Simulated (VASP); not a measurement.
## Ba2LiOsO6: equation of state with PBE

The system is Ba2LiOsO6.

```xyz
10
Lattice="0.0000 4.0523 4.0523 4.0523 0.0000 4.0523 4.0523 4.0523 0.0000" Properties=species:S:1:pos:R:3 pbc="T T T"
Os    0.0000    0.0000    0.0000
Ba    6.0785    6.0785    6.0785
Ba    2.0261    2.0261    2.0261
O     4.0523    4.0523    6.2162
O     4.0523    4.0523    1.8884
O     4.0523    6.2162    4.0523
O     6.2162    4.0523    4.0523
O     4.0523    1.8884    4.0523
O     1.8884    4.0523    4.0523
Li    4.0523    4.0523    4.0523
```

```yaml
Program: VASP 6.6.1
Task: equation of state
Functional: PBE
Potentials_or_basis: VASP PAW PBE potentials, release 64 (Os, Ba_sv, O, Li_sv)
Cutoff: 520 eV
k_mesh: 6 × 6 × 6
Occupations: fermi-dirac, width 0.05 eV
Spin: no spin polarisation
Further_INCAR_settings: ALGO = Normal; EDIFF = 1e-07; NBANDS = 44
```

```yaml
Equilibrium_volume: 13.84 Å³/atom
Bulk_modulus_at_fixed_shape_and_positions: 138 GPa
Pressure_derivative_of_the_bulk_modulus: 4.6
```

Energy against volume, from the lowest point:
| volume (Å³/atom) | energy (meV/atom) |
| --- | --- |
| 12.510 | 66.45 |
| 12.776 | 40.87 |
| 13.042 | 22.10 |
| 13.309 | 9.44 |
| 13.575 | 2.25 |
| 13.841 | 0.00 |
| 14.107 | 2.16 |

All runs of the series together: 20 min on 1 thread of AMD EPYC 7R13 Processor (Zen 3) (shared host).

Caveat: the cutoff is under 1.25 times the usual one of these potentials, so pressure, stress and relaxed cells hold a basis-set (Pulay) error; the cell was scaled at fixed shape and fractional positions, which overstates the stiffness of a crystal with free parameters, most of all of layers and chains. The run has no spin-orbit coupling, so splittings on Ba, Os are missing.
